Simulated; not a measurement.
**Ti3O5: a scan of SCF settings**

Which SCF settings change the result for Ti3O5, and which only the effort? The default run comes first. System: Ti$_{3}$O$_{5}$, the measured crystal structure (space group C2/c); the cell holds 16 atoms. Source: COD entry 4512563; the sample's temperature and pressure aren't taken into account.

Method: DFT PBE, PAW, plane waves, scalar-relativistic.

5 further runs of the same task are left out: 1 for a known fault of the program, 2 that didn't finish, 2 set aside as unsound or not needed.

## (1) The starting structure

Symmetry: C2/c, No. 15, monoclinic system. Conventional cell: a = 10.115 Å, b = 5.074 Å, c = 7.182 Å, α = 90.00°, β = 112.03°, γ = 90.00°. Around Ti (site symmetry 1) lie 6 O at 1.89 to 2.18 Å. Ti (site symmetry -1) is surrounded by 6 O at 2.00 to 2.03 Å. O (site symmetry 1) is surrounded by 3 Ti at 1.89 to 2.00 Å. Around O (site symmetry 1) lie 4 Ti at 1.99 to 2.18 Å. O (site symmetry 2) has 4 Ti at 2.03 to 2.07 Å as nearest neighbours.

As a file:

```cif
data_structure
_symmetry_space_group_name_H-M 'C2/c'
_symmetry_Int_Tables_number 15
_cell_length_a 10.1150
_cell_length_b 5.0739
_cell_length_c 7.1817
_cell_angle_alpha 90.000
_cell_angle_beta 112.032
_cell_angle_gamma 90.000
_cell_volume 341.67
loop_
_atom_site_label
_atom_site_type_symbol
_atom_site_symmetry_multiplicity
_atom_site_Wyckoff_symbol
_atom_site_fract_x
_atom_site_fract_y
_atom_site_fract_z
_atom_site_occupancy
Ti1 Ti 8 f 0.87140 0.01260 0.28140 1
Ti2 Ti 4 b 0.00000 0.50000 0.00000 1
O1 O 8 f 0.68900 0.16460 0.15420 1
O2 O 8 f 0.58100 0.65650 0.94330 1
O3 O 4 e 0.00000 0.68770 0.75000 1
```

Labels such as O16 number the atoms in the order of the input file.

After the default run come: cutoff 700 eV; Broyden, β 0.3, history 8, no preconditioner; cutoff 520 eV; fixed occupations; direct minimisation with cold smearing.

The search for lower states is off throughout, and inputs that name a mixer don't switch to direct minimisation unless they say so. Spin polarisation is off.

## (2) Default SCF settings

Contents of input.yaml:

```yaml
crystal:
  lattice:
    - [5.05749739, -2.53695, 0.0]
    - [5.05749739, 2.53695, 0.0]
    - [-2.69397703, 0.0, 6.65728367]
  atoms:
    - { symbol: Ti, position: [0.8588, 0.884, 0.2814] }
    - { symbol: Ti, position: [0.116, 0.1412, 0.2186] }
    - { symbol: Ti, position: [0.1412, 0.116, 0.7186] }
    - { symbol: Ti, position: [0.884, 0.8588, 0.7814] }
    - { symbol: Ti, position: [0.5, 0.5, 0.0] }
    - { symbol: Ti, position: [0.5, 0.5, 0.5] }
    - { symbol: O, position: [0.5244, 0.8536, 0.1542] }
    - { symbol: O, position: [0.1464, 0.4756, 0.3458] }
    - { symbol: O, position: [0.4756, 0.1464, 0.8458] }
    - { symbol: O, position: [0.8536, 0.5244, 0.6542] }
    - { symbol: O, position: [0.9245, 0.2375, 0.9433] }
    - { symbol: O, position: [0.7625, 0.0755, 0.5567] }
    - { symbol: O, position: [0.0755, 0.7625, 0.0567] }
    - { symbol: O, position: [0.2375, 0.9245, 0.4433] }
    - { symbol: O, position: [0.3123, 0.6877, 0.75] }
    - { symbol: O, position: [0.6877, 0.3123, 0.25] }
hamiltonian:
  xc: pbe
  pseudopotentials: { kind: paw }
basis:
  ecutwfc: 420
kpoints:
  mp_grid: { grid: [3, 3, 2] }
scf:
  occupations: { method: fermi_dirac, width: 0.03 }
  lower_state_search: "off"
output:
  forces: true
  stress: true
```

Launch:

```console
> dft run input.yaml --threads 2 --pin off --max-ram 5120MiB --backend cpu --events-out ev --progress --plain --runs-dir out
```

Standard output (excerpt; [...] marks lines left out):

```text
[...]
Pseudopotentials: kind: paw
Pseudopotential: Ti, paw, valence charge 12, recommended cutoff 420 eV (normal), Ti.paw
Pseudopotential: O, paw, valence charge 6, recommended cutoff 420 eV (normal), O.paw
Functional definition: PBE
[...]
Crystal: 16 atoms, lattice volume = 170.834 Å³
Basis set: ecut = 420 eV, 3349 PW (Γ), exchange–correlation on 80×80×100 points (8 copies of the dense FFT grid, shifted against one another)
Bands: 82, of which v1, the nominal top of the filled ones, is band 66 counted from 1 (65 counted from 0)
Symmetry: 4 space group operations
Space group: C2/c (ITA 15), of the structure as read, at distance tolerance 5.5e-5 Å
k-points: 8 of 18
[...]
SCF iter   1: F=—  HF=-20694.680566 eV  |F-HF|=—  |Δ(HF+E_count)|=         —  Δρ=8.92e-3  dr2=6.89e-2  ethr=1.77e-3  ⟨swp⟩=5.0  Hψ=2461  notcnv=0  defer=2
[...]
SCF iter   8: F=-20694.664088 eV  HF=-20694.664088 eV  |F-HF|=4.05e-9  |Δ(HF+E_count)|=   4.28e-8  Δρ=3.87e-6  dr2=2.09e-8  ethr=7.58e-11  ⟨swp⟩=4.0  Hψ=2077  notcnv=0
[...]
SCF converged after 8 iterations
Free energy (F): -20694.664088 eV
[...]
E sigma→0 (E₀):  -20694.648488 eV
Entropy (-TS):   -0.031201 eV (-1.950 meV/atom)
Fermi energy:    12.430890 eV
[...]
--- Forces (eV/Å), atoms counted from 1 ---
  atom   1  Ti     0.11366464    -0.07085217     0.01037204
  atom   2  Ti    -0.11366464    -0.07085217    -0.01037204
  atom   3  Ti    -0.11366464     0.07085217    -0.01037204
  atom   4  Ti     0.11366464     0.07085217     0.01037204
  atom   5  Ti    -0.00000000     0.00000000     0.00000000
  atom   6  Ti     0.00000000     0.00000000     0.00000000
  atom   7  O      0.11344636    -0.03629189     0.03990220
  atom   8  O     -0.11344636    -0.03629189    -0.03990220
[...]
--- Stress (GPa, compression-positive) ---
        3.084171       0.000000      -0.016185
        0.000000       1.511627      -0.000000
       -0.016185      -0.000000       2.926521
  P = ⅓ Tr σ = 2.5074 GPa (25.074 kbar)
```

It took 3.5 s on 2 threads of Arm Neoverse V2, shared host; peak memory 0.58 GiB.

With the default settings (MSR1 mixing, preconditioner LDOS) the run converges in 8 iterations, with no gap on the k-mesh.

## (3) Cutoff 700 eV

Edit input.yaml of step 2 so:

```diff
@@ -26,3 +26,3 @@
 basis:
-  ecutwfc: 420
+  ecutwfc: 700
 kpoints:
```

Launch:

```console
> dft run input.yaml --threads 2 --pin off --max-ram 5120MiB --backend cpu --events-out ev --progress --plain --runs-dir out
```

Standard output (excerpt; [...] marks lines left out):

```text
[... 10 lines as in an earlier run ...]
Basis set: ecut = 700 eV, 7159 PW (Γ), exchange–correlation on 100×100×128 points (8 copies of the dense FFT grid, shifted against one another)
[... 12 lines as in an earlier run ...]
SCF iter   1: F=—  HF=-20694.753772 eV  |F-HF|=—  |Δ(HF+E_count)|=         —  Δρ=8.96e-3  dr2=6.92e-2  ethr=1.77e-3  ⟨swp⟩=5.1  Hψ=2482  notcnv=0  defer=1
[...]
SCF iter   8: F=-20694.736655 eV  HF=-20694.736655 eV  |F-HF|=8.89e-9  |Δ(HF+E_count)|=   4.65e-8  Δρ=3.85e-6  dr2=1.84e-8  ethr=7.58e-11  ⟨swp⟩=4.0  Hψ=2069  notcnv=0
[...]
SCF converged after 8 iterations
Free energy (F): -20694.736655 eV
[...]
E sigma→0 (E₀):  -20694.721055 eV
Entropy (-TS):   -0.031200 eV (-1.950 meV/atom)
Fermi energy:    12.430537 eV
[...]
--- Forces (eV/Å), atoms counted from 1 ---
  atom   1  Ti     0.11333547    -0.07074507     0.01068977
  atom   2  Ti    -0.11333547    -0.07074507    -0.01068977
  atom   3  Ti    -0.11333547     0.07074507    -0.01068977
  atom   4  Ti     0.11333547     0.07074507     0.01068977
  atom   5  Ti    -0.00000000     0.00000000     0.00000000
  atom   6  Ti    -0.00000000     0.00000000    -0.00000000
  atom   7  O      0.11380286    -0.03616766     0.03991734
  atom   8  O     -0.11380286    -0.03616766    -0.03991734
[...]
--- Stress (GPa, compression-positive) ---
        3.077538       0.000000      -0.019163
        0.000000       1.511983      -0.000000
       -0.019163      -0.000000       2.922159
  P = ⅓ Tr σ = 2.5039 GPa (25.039 kbar)
```

Wall time 7.3 s (2 threads of Arm Neoverse V2, shared host); peak memory 0.83 GiB.

8 iterations, as in the default run; free energy shifted by -4.5 meV/atom, forces change by up to 0.002 eV/Å.

## (4) Broyden, β 0.3, history 8, no preconditioner

Edit input.yaml of step 3 so:

```diff
@@ -26,3 +26,3 @@
 basis:
-  ecutwfc: 700
+  ecutwfc: 420
 kpoints:
@@ -32,2 +32,5 @@
   lower_state_search: "off"
+  algorithm: density_mixing
+  max_iter: 70
+  mixing: { algorithm: broyden, ndim: 8, beta: 0.3, preconditioner: none }
 output:
```

Launch:

```console
> dft run input.yaml --threads 2 --pin off --max-ram 5120MiB --backend cpu --events-out ev --progress --plain --runs-dir out
```

Standard output (excerpt; [...] marks lines left out):

```text
[... 23 lines as in an earlier run ...]
SCF iter   1: F=—  HF=-20694.680528 eV  |F-HF|=—  |Δ(HF+E_count)|=         —  Δρ=8.92e-3  dr2=6.89e-2  ethr=1.77e-3  ⟨swp⟩=5.0  Hψ=2461  notcnv=0  defer=2
[...]
SCF iter   9: F=-20694.664088 eV  HF=-20694.664088 eV  |F-HF|=4.96e-8  |Δ(HF+E_count)|=   9.99e-8  Δρ=1.01e-5  dr2=6.99e-8  ethr=7.58e-11  ⟨swp⟩=3.1  Hψ=2471  notcnv=0
[...]
SCF converged after 9 iterations
Stability not checked: this state was not tested for a lower state beside it, because the mixer in use, unlike msr1, does not test its closes by its own steps (another_mixer; see scf.mixing.algorithm and scf.lower_state_search)
Free energy (F): -20694.664088 eV
[...]
E sigma→0 (E₀):  -20694.648487 eV
Entropy (-TS):   -0.031201 eV (-1.950 meV/atom)
Fermi energy:    12.430903 eV
[... 38 lines left out: energy terms, forces, stress ...]
```

Wall time 3.9 s (2 threads of Arm Neoverse V2, shared host); peak memory 0.57 GiB.

9 iterations against 8; the same free energy.

## (5) Cutoff 520 eV

Edit input.yaml of step 4 so:

```diff
@@ -26,3 +26,3 @@
 basis:
-  ecutwfc: 420
+  ecutwfc: 520
 kpoints:
@@ -32,5 +32,2 @@
   lower_state_search: "off"
-  algorithm: density_mixing
-  max_iter: 70
-  mixing: { algorithm: broyden, ndim: 8, beta: 0.3, preconditioner: none }
 output:
```

Launch:

```console
> dft run input.yaml --threads 2 --pin off --max-ram 5120MiB --backend cpu --events-out ev --progress --plain --runs-dir out
```

Standard output (excerpt; [...] marks lines left out):

```text
[... 10 lines as in an earlier run ...]
Basis set: ecut = 520 eV, 4621 PW (Γ), exchange–correlation on 90×90×108 points (8 copies of the dense FFT grid, shifted against one another)
[... 12 lines as in an earlier run ...]
SCF iter   1: F=—  HF=-20694.741113 eV  |F-HF|=—  |Δ(HF+E_count)|=         —  Δρ=8.98e-3  dr2=6.93e-2  ethr=1.77e-3  ⟨swp⟩=5.1  Hψ=2468  notcnv=0  defer=1
[...]
SCF iter   8: F=-20694.724758 eV  HF=-20694.724758 eV  |F-HF|=7.26e-9  |Δ(HF+E_count)|=   3.55e-8  Δρ=3.69e-6  dr2=1.77e-8  ethr=7.58e-11  ⟨swp⟩=4.0  Hψ=2071  notcnv=0
[...]
SCF converged after 8 iterations
Free energy (F): -20694.724758 eV
[...]
E sigma→0 (E₀):  -20694.709158 eV
Entropy (-TS):   -0.031201 eV (-1.950 meV/atom)
Fermi energy:    12.430858 eV
[...]
--- Forces (eV/Å), atoms counted from 1 ---
  atom   1  Ti     0.11369473    -0.07080675     0.01059340
  atom   2  Ti    -0.11369473    -0.07080675    -0.01059340
  atom   3  Ti    -0.11369473     0.07080675    -0.01059340
  atom   4  Ti     0.11369473     0.07080675     0.01059340
  atom   5  Ti    -0.00000000     0.00000000     0.00000000
  atom   6  Ti    -0.00000000     0.00000000    -0.00000000
  atom   7  O      0.11340241    -0.03601615     0.03968636
  atom   8  O     -0.11340241    -0.03601615    -0.03968636
[...]
--- Stress (GPa, compression-positive) ---
        3.087377       0.000000      -0.017289
        0.000000       1.522063      -0.000000
       -0.017289      -0.000000       2.932182
  P = ⅓ Tr σ = 2.5139 GPa (25.139 kbar)
```

Run time: 4.9 s. Hardware: 2 threads of Arm Neoverse V2, shared host; peak memory 0.68 GiB.

The count stays at 8. Against the default run: free energy shifted by -3.8 meV/atom, forces change by up to 0.002 eV/Å.

## (6) Fixed occupations

Edit input.yaml of step 5 so:

```diff
@@ -26,3 +26,3 @@
 basis:
-  ecutwfc: 520
+  ecutwfc: 420
 kpoints:
@@ -30,4 +30,5 @@
 scf:
-  occupations: { method: fermi_dirac, width: 0.03 }
+  occupations: { method: fixed }
   lower_state_search: "off"
+  max_iter: 70
 output:
```

Launch:

```console
> dft run input.yaml --threads 2 --pin off --max-ram 5120MiB --backend cpu --events-out ev --progress --plain --runs-dir out
```

Standard output (excerpt; [...] marks lines left out):

```text
[... 23 lines as in an earlier run ...]
SCF iter   1: F=—  HF=-20694.665041 eV  |F-HF|=—  |Δ(HF+E_count)|=         —  Δρ=9.75e-3  dr2=8.59e-2  ethr=1.77e-3  ⟨swp⟩=3.4  Hψ=2088  notcnv=0  defer=90
[...]
SCF iter   9: F=-20694.644546 eV  HF=-20694.644546 eV  |F-HF|=4.28e-8  |Δ(HF+E_count)|=   1.87e-7  Δρ=7.04e-6  dr2=9.95e-8  ethr=7.58e-11  ⟨swp⟩=3.5  Hψ=2396  notcnv=0
[...]
SCF converged after 9 iterations
Free energy (F): -20694.644546 eV
[...]
E sigma→0 (E₀):  -20694.644546 eV
Fermi energy:    12.433698 eV
[...]
--- Forces (eV/Å), atoms counted from 1 ---
  atom   1  Ti     0.10333329    -0.06672189     0.01674228
  atom   2  Ti    -0.10333329    -0.06672189    -0.01674228
  atom   3  Ti    -0.10333329     0.06672189    -0.01674228
  atom   4  Ti     0.10333329     0.06672189     0.01674228
  atom   5  Ti     0.00000000     0.00000000     0.00000000
  atom   6  Ti     0.00000000     0.00000000    -0.00000000
  atom   7  O      0.09132551     0.00114600     0.04079515
  atom   8  O     -0.09132551     0.00114600    -0.04079515
[...]
--- Stress (GPa, compression-positive) ---
        3.192453       0.000000      -0.252716
        0.000000       1.482189      -0.000000
       -0.252718      -0.000000       2.813902
  P = ⅓ Tr σ = 2.4962 GPa (24.962 kbar)
--- Band table (eV; the first three rows and the last of 8) ---
[...]
```

Run time: 4.9 s. Hardware: 2 threads of Arm Neoverse V2, shared host; peak memory 0.57 GiB.

Compared with step 2: free energy shifted by +1.2 meV/atom, zero-width estimate shifted by +0.2 meV/atom, but the bands overlap, so whole fillings don't suit this cell, forces change by up to 0.060 eV/Å; 9 iterations in place of 8.

## (7) Direct minimisation with cold smearing

Edit input.yaml of step 6 so:

```diff
@@ -30,5 +30,5 @@
 scf:
-  occupations: { method: fixed }
+  occupations: { method: cold, width: 0.03 }
   lower_state_search: "off"
-  max_iter: 70
+  algorithm: direct_min
 output:
```

Launch:

```console
> dft run input.yaml --threads 2 --pin off --max-ram 5120MiB --backend cpu --events-out ev --progress --plain --runs-dir out
```

Standard output (excerpt; [...] marks lines left out):

```text
[... 23 lines as in an earlier run ...]
SCF iter   1: F=—  HF=-20694.664676 eV  |F-HF|=—  |Δ(HF+E_count)|=         —  Δρ=9.18e-3  dr2=7.61e-2  ethr=1.77e-3  ⟨swp⟩=5.0  Hψ=2642  notcnv=0
[...]
iteration 6: the input's own smearing fills from here on; a Gaussian of 0.03 eV has filled iterations ahead of it
[...]
SCF iter  11: F=-20694.647453 eV  HF=-20694.647453 eV  |F-HF|=8.06e-9  |Δ(HF+E_count)|=   2.31e-8  S|Δr|=    0.00e0  Δρ=3.17e-6  dr2=1.31e-8  ethr=4.32e-11  ⟨swp⟩=4.8  Hψ=1547  notcnv=0
[...]
SCF converged after 11 iterations
Stability not checked: this state was not tested for a lower state beside it, because cold or Methfessel-Paxton smearing, or corrected tetrahedra, fill the levels in a way that the test cannot read (fill_not_monotonic; see scf.lower_state_search)
Free energy (F): -20694.647453 eV
[...]
E sigma→0 (E₀):  -20694.647651 eV
[...]
Step filling:    the computed levels leave a gap of 0.0086 eV = 0.3 smearing widths at the electron count; against every level under it full and every level over it empty, smearing changes F+E_penalty+E_count by -0.357 meV and its σ→0 estimate by -0.555 meV
[...]
--- Forces (eV/Å), atoms counted from 1 ---
  atom   1  Ti     0.11704527    -0.11804578     0.02162532
  atom   2  Ti    -0.11704527    -0.11804578    -0.02162532
  atom   3  Ti    -0.11704527     0.11804578    -0.02162532
  atom   4  Ti     0.11704527     0.11804578     0.02162532
  atom   5  Ti     0.00000000     0.00000000     0.00000000
  atom   6  Ti     0.00000000     0.00000000     0.00000000
  atom   7  O      0.11820820    -0.02119445     0.03666742
  atom   8  O     -0.11820820    -0.02119445    -0.03666742
[...]
--- Stress (GPa, compression-positive) ---
        3.064508       0.000000      -0.163403
        0.000000       1.444298      -0.000000
       -0.163403      -0.000000       2.930636
  P = ⅓ Tr σ = 2.4798 GPa (24.798 kbar)
--- Band table (eV; the first three rows and the last of 8) ---
[...]
```

Run time: 27 s. Hardware: 2 threads of Arm Neoverse V2, shared host; peak memory 0.76 GiB.

11 iterations against 8; free energy shifted by +1.0 meV/atom, zero-width estimate shifted by +0.1 meV/atom, forces change by up to 0.049 eV/Å.

## (8) Comparison

```tsv
step	settings	iterations	time	against the default run
2	default SCF settings	8	3.5 s	reference
3	cutoff 700 eV	8	7.3 s	free energy shifted by -4.5 meV/atom, forces change by up to 0.002 eV/Å
4	Broyden, β 0.3, history 8, no preconditioner	9	3.9 s	the same free energy
5	cutoff 520 eV	8	4.9 s	free energy shifted by -3.8 meV/atom, forces change by up to 0.002 eV/Å
6	fixed occupations	9	4.9 s	free energy shifted by +1.2 meV/atom, zero-width estimate shifted by +0.2 meV/atom, but the bands overlap, so whole fillings don't suit this cell, forces change by up to 0.060 eV/Å
7	direct minimisation with cold smearing	11	27 s	free energy shifted by +1.0 meV/atom, zero-width estimate shifted by +0.1 meV/atom, forces change by up to 0.049 eV/Å
```

Decimal logarithm of the largest residual (eV) by iteration, counted through all cycles of a run:

```csv
iteration,step 2,step 3,step 4,step 5,step 6,step 7
1,-1.2,-1.2,-1.2,-1.2,-1.1,-1.1
2,-1.8,-1.7,-0.9,-1.7,-1.2,-2.1
3,-2.5,-2.4,-1.4,-2.4,-0.8,-3.6
4,-3.3,-3.3,-2.7,-3.3,-2.9,-5.4
5,-4.1,-4.1,-3.6,-4.1,-3.5,-7.2
6,-5.1,-5.2,-4.4,-5.2,-4.5,-4.0
7,-6.7,-6.7,-5.2,-6.7,-5.2,-4.4
8,-7.7,-7.7,-5.9,-7.8,-6.0,-5.2
9,-,-,-7.2,-,-7.0,-5.5
10,-,-,-,-,-,-6.3
11,-,-,-,-,-,-7.9
```

## (9) Results

| quantity | value |
| --- | --- |
| default run | 8 iterations, with no gap on the k-mesh |
| fewest iterations to that state among the runs shown | 8 (default SCF settings) |
| most iterations to it | 9 (Broyden, β 0.3, history 8, no preconditioner) |
| runs that end in another state, among changes of path alone | 0 |
| largest shift of the free energy by occupations, cutoff, mesh or field | -4.5 meV/atom (cutoff 700 eV) |

What this shows: The default and the runs that change only the path, 2 in all, end in one state, in 8 to 9 iterations. Occupations, cutoff, mesh and fields change the problem that is solved, not just the path; the largest shift here is that of “cutoff 700 eV”. Other settings tried on this cell gave no result: cutoff in an unknown unit (input refused); Anderson, β 3.0, history 8 (input refused); Broyden, β 3.0, history 8 (input refused); 0 bands beyond the filled ones (input refused). Counts include iterations that the program adds to test a close, so a difference of one or two ranks nothing. The starting density is a sum of atomic densities corrected by a trained network, so it is already close to self-consistency. The lowest state has no gap; with open d or f shells and no U, that may be the functional's doing and not the compound's.
